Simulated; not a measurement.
A first try at a single point of InAs, space group Fm-3m, using the Python package of the program (0.2.0).

The script reads `POSCAR`:
```text
InAs
1.0
   0.00000000    2.87730400    2.87730400
   2.87730400    0.00000000    2.87730400
   2.87730400    2.87730400    0.00000000
In As
1 1
Direct
   0.50000000    0.50000000    0.50000000
   0.00000000    0.00000000    0.00000000
```

`scf.py`
```python
# -*- coding: utf-8 -*-
from collections import defaultdict
import warnings

import dft
from ase.io import read
import matplotlib.pyplot as plt
import numpy as np

warnings.simplefilter("ignore", dft.DeckWarning)

atoms = read("POSCAR", format="vasp")
cell = dft.Crystal.from_ase(atoms)

base = (
    cell.calculation()
    .functional("r2scan")
    .kpoints(density=2.5)
    .occupations(dft.OccupationsMethod.FIXED)
    .density()
    .density_of_states(energy_step=0.05, projected=True)
)
with warnings.catch_warnings(record=True) as caught:
    warnings.simplefilter("always")
    res = base.run(threads=1, backend="cpu")
print("warnings raised:", sorted(w.category.__name__ for w in caught) or "none")
summary = res.report

for key in ("converged", "n_iterations", "n_electrons", "n_kpoints", "n_pw", "n_symmetry_ops", "free_energy_ev", "fermi_energy_ev"):
    print(f"{key:18s} {summary[key]}")

field = sum(channel.density_e_per_ang3 for channel in res.density().channels[:2])
fig, ax = plt.subplots(figsize=(4, 3.4))
shown = ax.imshow(np.log10(np.clip(field[:, :, 0].T, 1e-3, None)), origin="lower", extent=(0, 1, 0, 1))
fig.colorbar(shown, label="log10 density (e/A^3)")
ax.set(xlabel="fraction of grid vector 1", ylabel="fraction of grid vector 2")
fig.savefig("density_plane.png", dpi=100)
print(f"plane through the origin: {field[:, :, 0].min():.4f} to {field[:, :, 0].max():.4f} e/A^3")

dos = res.density_of_states()
energy = np.asarray(dos.energies_ev) - dos.fermi_ev
projected = res.projected_density_of_states()
by_shell = defaultdict(float)
for site in projected.sites:
    for shell in site.shells:
        for part in shell.curves:
            by_shell[f"{site.species} {'spdf'[shell.l]}"] += np.sum(part.g_bin_mean_per_ev, axis=0)
print("E - E_F  " + " ".join(f"{name:>7s}" for name in by_shell))
for e in np.arange(-5, 5 + 0.1, 1.0):
    print(f"{e:7.1f}  " + " ".join(f"{np.interp(e, energy, curve):7.3f}" for curve in by_shell.values()))
```

```console
$ python scf.py
warnings raised: ['DeckWarning', 'PlacementWarning', 'RunWarning', 'RunWarning', 'RunWarning']
converged          True
n_iterations       7
n_electrons        28.0
n_kpoints          10
n_pw               1243
n_symmetry_ops     48
free_energy_ev     -10476.300426871658
fermi_energy_ev    10.061017794433772
plane through the origin: 0.0640 to 33.8824 e/A^3
E - E_F     In s    In p    In d    As s    As p    As d
   -5.0    0.169   0.067   0.003   0.074   0.260   0.000
   -4.0    0.072   0.140   0.002   0.039   0.288   0.000
   -3.0    0.073   0.288   0.005   0.029   0.590   0.000
   -2.0    0.073   0.311   0.008   0.033   0.948   0.000
   -1.0    0.044   0.210   0.008   0.010   1.015   0.000
    0.0    0.095   0.070   0.001   0.011   0.090   0.000
    1.0    0.336   0.299   0.002   0.048   0.266   0.000
    2.0    0.174   0.247   0.001   0.097   0.132   0.000
    3.0    0.000   0.000   0.000   0.000   0.000   0.000
    4.0    0.038   0.548   0.001   0.045   0.126   0.000
    5.0    0.066   0.568   0.001   0.047   0.200   0.000
```

No error stopped it. What is wrong with the input all the same?

The fault: fixed occupations, though the bands overlap at this level of theory. The change:

```diff
--- before
+++ after
@@ -18,3 +18,3 @@
     .kpoints(density=2.5)
-    .occupations(dft.OccupationsMethod.FIXED)
+    .occupations("fermi_dirac", width=0.1)
     .density()
```

With that change:

```console
$ python scf.py
warnings raised: ['DeckWarning', 'PlacementWarning']
converged          True
n_iterations       7
n_electrons        28.0
n_kpoints          10
n_pw               1243
n_symmetry_ops     48
free_energy_ev     -10476.688823214328
fermi_energy_ev    9.760459020883841
plane through the origin: 0.0659 to 33.8779 e/A^3
E - E_F     In s    In p    In d    As s    As p    As d
   -5.0    0.379   0.101   0.005   0.094   0.474   0.000
   -4.0    0.080   0.091   0.001   0.040   0.225   0.000
   -3.0    0.034   0.193   0.003   0.020   0.384   0.000
   -2.0    0.082   0.316   0.008   0.031   0.894   0.000
   -1.0    0.042   0.209   0.008   0.011   0.923   0.000
    0.0    0.076   0.060   0.002   0.008   0.253   0.000
    1.0    0.215   0.165   0.001   0.024   0.174   0.000
    2.0    0.223   0.275   0.001   0.089   0.156   0.000
    3.0    0.011   0.015   0.000   0.003   0.006   0.000
    4.0    0.009   0.230   0.000   0.010   0.032   0.000
    5.0    0.086   1.291   0.003   0.170   0.437   0.001
```

Reading the output:
- Total energies depend on the potentials; only differences at equal settings carry meaning. A total without «per atom» is that of the cell as typed.
- The mesh is modest for a metal, so energies can be off by several to tens of meV an atom and pressures by half a GPa or more; differences at equal mesh fare better.
- An absolute Fermi energy rests on an arbitrary zero of the periodic potential and has no direct meaning.
- Projections exist only for the shells that the potentials hold, some of them semicore, and samples at single energies can miss narrow peaks.
- This is a high-temperature or high-pressure form, not the ambient phase.
- The fields are valence quantities on the plane-wave grid; their values near the nuclei depend on the potentials.
- This cell is a computed structure, which may not be the phase found in nature.
- The computed bands are complete only to about 4.8 eV above the Fermi level; beyond that the density of states is undercounted.
- Wall time of the script: 1.5 s on 1 thread of AMD EPYC 9R45 96-Core Processor (Zen 5), on a shared host, peak memory 0.53 GiB.

(A comment or docstring line of the script was reworded after the run, the code is as it ran.)
